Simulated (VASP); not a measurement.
Runs of VASP 6.6.1 on SiO2. It takes space group P4_2/mnm (No. 136, tetragonal). The conventional cell has a = 4.199 Å, b = 4.199 Å, c = 2.685 Å, α = 90.00°, β = 90.00°, γ = 90.00°. Around Si (site symmetry mmm) lie 6 O at 1.77 to 1.82 Å. Around O (site symmetry m2m) lie 3 Si at 1.77 to 1.82 Å. The cell comes from a database or a generator and needn't be the stable form of this composition.

```tsv
task	level	cell	cutoff (eV)	gap on the mesh (eV)	pressure (GPa)	V0 of scaled cells (Å³/atom)	relaxed volume (Å³/atom)	B0 (GPa)
equation of state	PBE+D3(BJ)	P4_2/mnm, 7.89 Å³/atom	520	-	-	7.91	-	310
relaxation of cell and atoms	PBE	relaxed	600	5.04	0.0	-	(a)	-
relaxation of cell and atoms	PBE+D3(BJ)	relaxed	600	(b)	0.0	-	7.89	-
equation of state	PBE	P4_2/mnm, 8.03 Å³/atom	520	-	-	8.05	-	298
```

Alike in all rows: potentials or basis VASP PAW PBE potentials, release 64 (Si, O); no spin polarisation; k mesh 6 × 6 × 8; smearing gaussian 0.02 eV.

Problem. Fill in the values left out.

Solution. (a) 8.03; (b) 5.30.

Caveats: the cell was scaled at fixed shape and fractional positions, which overstates the stiffness of a crystal with free parameters, most of all of layers and chains (some runs).

A k mesh can miss the band edges.

Wall times with 6 atoms in the input: PBE cell relaxation, 94 s; PBE+D3(BJ) cell relaxation, 2 min; PBE+D3(BJ) equation of state, 2.3 min; PBE equation of state, 3.6 min. They ran on 2 MPI ranks of AMD EPYC 7R43 (Zen 3) or Intel Xeon Platinum 8375C (Ice Lake). The times give a sense of scale, and aren't a controlled comparison. The hosts were shared with other jobs.
